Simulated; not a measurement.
TiCl2: frozen-core PAW against all-electron methods

```
Ti Cl
1.0
     3.56100    0.00000    0.00000
    -1.78050    3.08392    0.00000
     0.00000    0.00000    5.87500
Ti Cl
1 2
Direct
  0.00000 0.00000 0.00000
  0.33333 0.66667 0.25000
  0.66667 0.33333 0.75000
```

Atom numbers follow the list: Ti1, Cl2, Cl3.

The geometry is COD entry 9009121, unchecked; take it as a test cell. Its inner coordinates are ideal values, not refined ones.

Methods: DFT, PBE, PAW with the program's default frozen-core files, scalar-relativistic; DFT, PBE, all-electron PAW with datasets made for the crystal, scalar-relativistic; DFT, PBE, all-electron LAPW, scalar-relativistic.

For PAW: a Γ-centred 12×12×6 k mesh, Fermi–Dirac smearing of 0.05 eV, cutoff 420 eV, no spin polarisation. The crystal-made all-electron datasets (AE datasets) take a cutoff of 280 eV at this cell. LAPW targets a basis error of 0.5 meV/atom. The runs share mesh, smearing and spin set-up. Plane-wave (PAW) pressures include the program's estimate of the Pulay term.

Stress and pressure are positive in compression.

Levels count from the Fermi level.

```csv
quantity,PAW,AE datasets,LAPW
pressure (GPa),-3.40,-3.40,-3.40
stress xx (GPa),-5.29,-5.28,-5.28
stress zz (GPa),0.38,0.38,0.38
"force on Cl2, z (eV/Å)",-0.270,-0.269,-0.269
highest filled level at L (eV),-0.842,-0.842,-0.842
lowest empty level at L (eV),0.842,0.842,0.842
highest filled level at K (eV),-5.528,-5.528,-5.527
lowest empty level at K (eV),0.376,0.377,0.377
highest filled level at A (eV),-0.137,-0.136,-0.137
lowest empty level at A (eV),0.129,0.129,0.129
```

PAW's pressure differs from the LAPW value by about 0.01 GPa or less. Datasets made for the crystal and LAPW share parts of one code, so their agreement isn't an independent check.

Run times: 3 timed runs behind this (inputs of 3 atoms) needed 22 to 35 s of wall time each, on one thread (processor not recorded). The program was a development build.
